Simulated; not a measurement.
# As2S3 with Bi replacing As: Gradients around a point defect

Defect: Bi replacing As, neutral cell, 40 atoms; a supercell of As2S3 (space group P-1) built from a Materials Project structure (computed, not necessarily an observed phase), with the ions relaxed around the defect (PBE).

```xyz
40
Lattice="11.6286 0.0000 0.0000 0.0141 8.9569 0.0000 2.4247 2.0611 10.1081" Properties=species:S:1:pos:R:3 pbc="T T T"
As    4.1642    6.3040    3.2357
As    9.9049    6.3931    3.3263
As    4.1507    4.6501    6.8169
As    9.9774    4.6387    6.7608
As    1.2750    7.7514    1.7744
As    7.0923    7.7212    1.6650
As    7.0413    3.2857    8.3501
As   12.8072    3.2858    8.4282
Bi    3.7958    3.0694    1.4259
As    9.6480    3.2770    1.6884
As    4.4055    7.7903    8.4518
As   10.1917    7.7519    8.4214
As    0.9148    1.9937    3.4296
As    6.8523    1.9171    3.3485
As    7.2603    9.0808    6.7539
As   13.0790    9.0873    6.7976
S     0.7268    0.9864    1.3543
S     6.5279    0.9557    1.2679
S     7.6242   10.0821    8.7920
S    13.4179   10.0758    8.8459
S     3.2628    8.3553    2.6857
S     9.0957    8.3776    2.5283
S     4.9959    2.6614    7.5842
S    10.8152    2.6430    7.5288
S     1.6989    3.9501    2.5966
S     7.6139    3.9023    2.4869
S     6.4130    7.1256    7.6017
S    12.2243    7.1226    7.6159
S     6.2048    7.2555    3.7167
S    11.9571    7.2965    3.8077
S     2.0897    3.7658    6.3779
S     7.9125    3.7530    6.2890
S     4.7953    2.7402    3.7967
S    10.4309    2.7991    3.7939
S     3.5017    8.1585    6.3776
S     9.3159    8.1686    6.3356
S     4.4423    5.5654    1.0934
S    10.2430    5.4443    1.2619
S     3.8373    5.6085    8.9058
S     9.6406    5.5701    8.8429
```

Sites (sets of like atoms) are named by element and the number of their first atom in this list.

The defect sits at fractional position (0.2966, 0.3102, 0.1411).

The numbers come from a DFT calculation (PBE, plane waves and PAW, scalar-relativistic, 420 eV cutoff, Γ-centred 2×2×2 k-points, Fermi–Dirac smearing 0.01 eV).

V_zz is the principal component of the electric field gradient with the largest magnitude, η = (V_xx − V_yy)/V_zz and C_Q = eQV_zz/h.

Moments used: Q(209Bi) = -516.0 mb; Q(33S) = -69.40 mb; Q(75As) = 311.0 mb.

The last gradient column comes from a run on the pure host: its own cell of 20 atoms at the same lattice, PBE, 5×3×3 k-points, ions relaxed with PBE. Small differences can come from the two k-meshes.

(1) What gradients do the nuclei at and around the defect feel?

## Answers

(1) The run is not spin-polarised.

| site | atoms alike | distance (Å) | V_zz (10²¹ V/m²) | η | C_Q (MHz) | V_zz (η) in the pure host |
| --- | --- | --- | --- | --- | --- | --- |
| Bi | 1 | 0.00 | -34.4 | 0.08 | 430 | As -16.85 (0.07) |
| S25 | 1 | 2.56 | -17.75 | 0.52 | 29.8 | -19.91 (0.48) |
| S33 | 1 | 2.59 | -16.41 | 0.69 | 27.5 | -18.79 (0.57) |
| S37 | 1 | 2.60 | -16.32 | 0.60 | 27.4 | -18.58 (0.54) |
| S18 | 1 | 3.46 | -18.17 | 0.52 | 30.5 | -18.69 (0.54) |
| S39 | 1 | 3.58 | -17.56 | 0.56 | 29.5 | -18.58 (0.54) |
| As13 | 1 | 3.67 | -16.51 | 0.15 | -124 | -16.15 (0.08) |
| As2 | 1 | 6.72 | -16.22 | 0.06 | -122 | -16.18 (0.06) |
| S28 | 1 | 7.14 | -19.89 | 0.49 | 33.4 | -19.91 (0.48) |

The nearest sites are listed, then the nearest (where missing) and the farthest of each element: 9 of 40 sites, with |V_zz| up to 20.0 on the others.

Against the pure host, among the host's own atoms, the gradient tensor moves most on S25 at 2.56 Å, by 6.00 along its most changed direction (V_zz from -19.91 to -17.75); on S28, the farthest listed (7.14 Å), it moves by 1.11.

The impurity has 3 S at 2.56–2.60 Å. It stands 0.4 Å off the host's site.

The defect repeats with the cell of 40 atoms, so it feels its images. As2 and S28 lie about as near to a second image as to the first, so V_zz and η there (zeros too) aren't those beside a lone defect. Spin–orbit coupling is left out, which by the program's warning shifts gradients at and beside heavy atoms such as Bi by some per cent, and by up to a factor of two.

Of two timed runs behind this (inputs of 20 to 40 atoms), the shorter needed 5.8 min of wall time and the longer 16 min, on 4 threads of Arm Neoverse N1 or Intel Xeon at 2.5 GHz (Skylake/Cascade Lake). Launch command: `dft run input.yaml --threads 4 --pin off --max-ram 8192MiB --backend cpu --events-out ev --progress --plain --runs-dir out`. The machines were shared, and the program was a development build.
